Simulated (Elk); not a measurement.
# Deep levels in SrTe

```xyz
2
Lattice="4.0879 0.0000 0.0000 0.0000 4.0879 0.0000 0.0000 0.0000 4.0879" Properties=species:S:1:pos:R:3 pbc="T T T"
Sr    0.0000    0.0000    0.0000
Te    2.0440    2.0440    2.0440
```

Atoms are numbered in the order listed.

The cell is the one relaxed in the Materials Project (mp-10653), not relaxed further here; entries there can be hypothetical.

Level of theory: DFT, PBE, all-electron APW+lo, Dirac cores, scalar-relativistic bands (Elk 11.2.3 with local patches).

The runs use a Γ-centred 6×6×6 k mesh, Fermi–Dirac smearing of 0.0272 eV, R·Kmax = 8 on the mean sphere radius, lmax = 10, no spin polarisation; local orbitals for empty d or f shells were added to the species files; no run of a second program bears this one out, and levels, gaps and moments can depend on Elk's basis and start.

Levels are Kohn–Sham eigenvalues in eV below the valence-band top. Cores are solved by the Dirac equation on point nuclei, without Breit or QED terms; the bands are scalar-relativistic. These are initial-state values: measured binding energies are usually larger (except deep s levels of the heaviest atoms), while splittings and shifts carry over better.

Sr1 (sphere radius 2.60 bohr, 35.92 e inside): 1s 15926.2, 2s 2151.9, 2p1/2 1957.88, 2p3/2 1889.46, 3s 328.69, 3p1/2 258.23, 3p3/2 247.74, 3d3/2 124.10, 3d5/2 122.27
Te2 (sphere radius 2.60 bohr, 50.05 e inside): 1s 31601.4, 2s 4839.7, 2p1/2 4533.9, 2p3/2 4259.4, 3s 958.58, 3p1/2 832.90, 3p3/2 781.73, 3d3/2 560.13, 3d5/2 549.43, 4s 158.52, 4p1/2 115.33, 4p3/2 105.62

(1) What are the spin–orbit splittings of the core shells of Sr1?

Results:

(1) 2p 68.4 eV, 3p 10.5 eV, 3d 1.8 eV.

Time and hardware: the Elk run behind this (2 atoms in its input) took 65 s of wall time on one thread of Arm Neoverse V1. Command: `OMP_NUM_THREADS=1 elk`. The host was shared with other jobs.
